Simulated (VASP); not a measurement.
# DyN (Fm-3m) in VASP: electric field gradients with PBE

Aim: the electric field gradients of DyN with PBE.

Program: VASP 6.6.1. These are calculated values, not measurements. Logs are shortened: lines on timing, memory, paths and dates and some standing lists are left out, and cuts for length are marked.

### Step 1. The cell of the first run

It takes space group Fm-3m (No. 225, cubic). Conventional cell: a = 4.806 Å, b = 4.806 Å, c = 4.806 Å, α = 90.00°, β = 90.00°, γ = 90.00°. Dy (site symmetry m-3m) has 6 N at 2.40 Å as nearest neighbours. Around N (site symmetry m-3m) lie 6 Dy at 2.40 Å.

### Step 2. Electric field gradients, PBE, collinear spin, typed start (volume scaled by 0.9405, PAW files)

Contents of INCAR:

```
  PREC = Accurate
  ENCUT = 520
  EDIFF = 1E-8
  ISMEAR = -1
  SIGMA = 0.08
  LREAL = F
  LASPH = T
  NELM = 150
  ALGO = Normal
  ISIF = 2
  LWAVE = F
  LCHARG = F
  ISPIN = 2
  MAGMOM = 5 0
  LORBIT = 11
  LMAXMIX = 6
  GGA = PE
  LEFG = T
  NBANDS = 24
```

Contents of KPOINTS:

```
Automatic mesh
0
Gamma
  13 13 13
```

Contents of POSCAR:

```
DyN
1.0
    0.0000000000      2.4028608198      2.4028608198
    2.4028608198      0.0000000000      2.4028608198
    2.4028608198      2.4028608198      0.0000000000
Dy N
1 1
Direct
    0.0000000000      0.0000000000      0.0000000000
    0.5000000000      0.5000000000      0.5000000000
```

Potentials or basis: VASP PAW PBE potentials, release 64 (Dy, N).

Command:

```
$ cat potpaw_PBE.64/Dy/POTCAR potpaw_PBE.64/N/POTCAR > POTCAR
$ mpirun -np 1 vasp_std > vasp.out
```

OUTCAR:

```text
PREC = Accurate
   ENCUT = 520
   EDIFF = 1E-8
   ISMEAR = -1
   LREAL = F
   LASPH = T
   NELM = 150
   ISIF = 2
   ISPIN = 2
   LORBIT = 11
   GGA = PE

 ion  position               nearest neighbor table
   1  0.000  0.000  0.000-   2 2.40   2 2.40   2 2.40   2 2.40   2 2.40   2 2.40
   2  0.500  0.500  0.500-   1 2.40   1 2.40   1 2.40   1 2.40   1 2.40   1 2.40

  LATTYP: Found a face centered cubic cell.
 ALAT       =     4.8057216396

  Lattice vectors:

 A1 = (   0.0000000000,   2.4028608198,   2.4028608198)
 A2 = (   2.4028608198,   0.0000000000,   2.4028608198)
 A3 = (   2.4028608198,   2.4028608198,   0.0000000000)

Analysis of symmetry for initial positions (statically):
=====================================================================
 Subroutine PRICEL returns:
 Original cell was already a primitive cell.

 Routine SETGRP: Setting up the symmetry group for a
 face centered cubic supercell.

 Subroutine GETGRP returns: Found 48 space group operations
 (whereof 48 operations were pure point group operations)
 out of a pool of 48 trial point group operations.

The static configuration has the point symmetry O_h .

Analysis of symmetry for dynamics (positions and initial velocities):
=====================================================================
 Subroutine PRICEL returns:
 Original cell was already a primitive cell.

 Routine SETGRP: Setting up the symmetry group for a
 face centered cubic supercell.

 Subroutine GETGRP returns: Found 48 space group operations
 (whereof 48 operations were pure point group operations)
 out of a pool of 48 trial point group operations.

The dynamic configuration has the point symmetry O_h .

Analysis of structural, dynamic, and magnetic symmetry:
=====================================================================
 Subroutine PRICEL returns:
 Original cell was already a primitive cell.

 Routine SETGRP: Setting up the symmetry group for a
 face centered cubic supercell.

 Subroutine GETGRP returns: Found 48 space group operations
 (whereof 48 operations were pure point group operations)
[... 159 lines left out ...]

 k-point     1 :       0.0000    0.0000    0.0000
  band No.  band energies     occupation
      1     -42.2335      1.00000
      2     -17.4255      1.00000
      3     -17.4255      1.00000
      4     -17.4255      1.00000
      5      -9.4899      1.00000
      6       0.1826      1.00000
[... 637 lines left out ...]
     23      19.6898      0.00000
     24      21.1569      0.00000

 [... further k-points ...]

 spin component 2

 k-point     1 :       0.0000    0.0000    0.0000
  band No.  band energies     occupation
      1     -40.1139      1.00000
      2     -15.8946      1.00000
      3     -15.8946      1.00000
      4     -15.8946      1.00000
      5      -9.3087      1.00000
      6       2.8455      1.00000
[... 637 lines left out ...]
     23      20.0765      0.00000
     24      21.7190      0.00000

 [... further k-points ...]
[... 5 lines left out ...]
  --------------------------------------------------------------------------------------
  -------------------------------------------------------------------------------------
  Total        1.1303449      1.1303449      1.1303449      0.0000000      0.0000000      0.0000000
  in kB       65.2688132     65.2688132     65.2688132      0.0000000      0.0000000      0.0000000
  external PRESSURE =      65.2688132 kB  Pullay stress =       0.0000000 kB

 VOLUME and BASIS-vectors are now :
 -----------------------------------------------------------------------------
  energy-cutoff  :      520.00
  volume of cell :       27.75
      direct lattice vectors                 reciprocal lattice vectors
     0.000000000  2.402860820  2.402860820    -0.208085294  0.208085294  0.208085294
     2.402860820  0.000000000  2.402860820     0.208085294 -0.208085294  0.208085294
     2.402860820  2.402860820  0.000000000     0.208085294  0.208085294 -0.208085294

 POSITION                                       TOTAL-FORCE (eV/Angst)
 -----------------------------------------------------------------------------------
      0.00000      0.00000      0.00000         0.000000     -0.000000      0.000000
      2.40286      2.40286      2.40286        -0.000000      0.000000     -0.000000
 -----------------------------------------------------------------------------------
    total drift:                               -0.000000      0.000000      0.000000

  FREE ENERGIE OF THE ION-ELECTRON SYSTEM (eV)
  ---------------------------------------------------
  free  energy   TOTEN  =       -19.0795696365 eV

  energy  without entropy=      -18.8597724375  energy(sigma->0) =      -18.96967104

 Electric field gradients (V/A^2)
---------------------------------------------------------------------
 ion       V_xx      V_yy      V_zz      V_xy      V_xz      V_yz
---------------------------------------------------------------------
   1       0.000    -0.000     0.000    -0.002    -0.002    -0.002
   2      -0.000    -0.000    -0.000    -0.001    -0.001    -0.001
---------------------------------------------------------------------

 Electric field gradients after diagonalization (V/A^2)
 (convention: |V_zz| > |V_xx| > |V_yy|)
----------------------------------------------------------------------
 ion       V_xx      V_yy      V_zz     asymmetry (V_yy - V_xx)/ V_zz
----------------------------------------------------------------------
   1       0.002     0.002    -0.003       0.000
   2       0.001     0.001    -0.001       0.000
----------------------------------------------------------------------

           NMR quadrupolar parameters

 Cq : quadrupolar parameter    Cq=e*Q*V_zz/h
 eta: asymmetry parameters     (V_yy - V_xx)/ V_zz
 Q  : nuclear electric quadrupole moment in mb (millibarn)
----------------------------------------------------------------------
 ion       Cq(MHz)       eta       Q (mb)
----------------------------------------------------------------------
   1      -0.000       0.000       1.000
   2      -0.000       0.000       1.000
----------------------------------------------------------------------

 total charge

# of ion       s       p       d       f       tot
--------------------------------------------------
    1        2.108   5.937   0.705   9.066  17.816
    2        1.254   2.418   0.000   0.000   3.672
--------------------------------------------------
tot          3.362   8.355   0.705   9.066  21.488

 magnetization (x)

# of ion       s       p       d       f       tot
--------------------------------------------------
    1        0.004  -0.048   0.024   4.883   4.864
    2        0.001   0.063   0.000   0.000   0.064
--------------------------------------------------
tot          0.005   0.016   0.024   4.883   4.928
```

stdout:

```text
POSCAR found type information on POSCAR DyN
 POSCAR found :  2 types and       2 ions
 scaLAPACK will be used
 LDA part: xc-table for (Slater+PW92), standard interpolation
 POSCAR, INCAR and KPOINTS ok, starting setup
 FFT: planning ... GRIDC
 FFT: planning ... GRID_SOFT
 FFT: planning ... GRID
 WAVECAR not read
 entering main loop
ion   1

ion   2
```

It took 9.8 min on 1 thread of Intel Xeon Platinum 8259CL at 2.50GHz (Skylake/Cascade Lake), shared host; peak memory 0.27 GiB.

Results:

- Free energy: -19.0796 eV
- Pressure: 6.5 GPa
- Band gap on the k mesh: none (metal or under the smearing width)
- Net moment: 5.02 μB per cell
- Site moments: Dy +4.86; N +0.06 μB
- Valence electrons inside the program's atomic spheres: Dy 17.82; N 3.67

Electric field gradients, principal values (V/Å²):
```
atom     Vxx    Vyy     Vzz
1 Dy   0.002  0.002  -0.003
 2 N  -0.001  0.001   0.001
```

Caveat: the magnetic or orbital state may not be the lowest; spin-orbit coupling is left out, which moves the levels of the heavy elements; without U or exact exchange the f levels are misplaced, which can close gaps and shift moments and volumes.
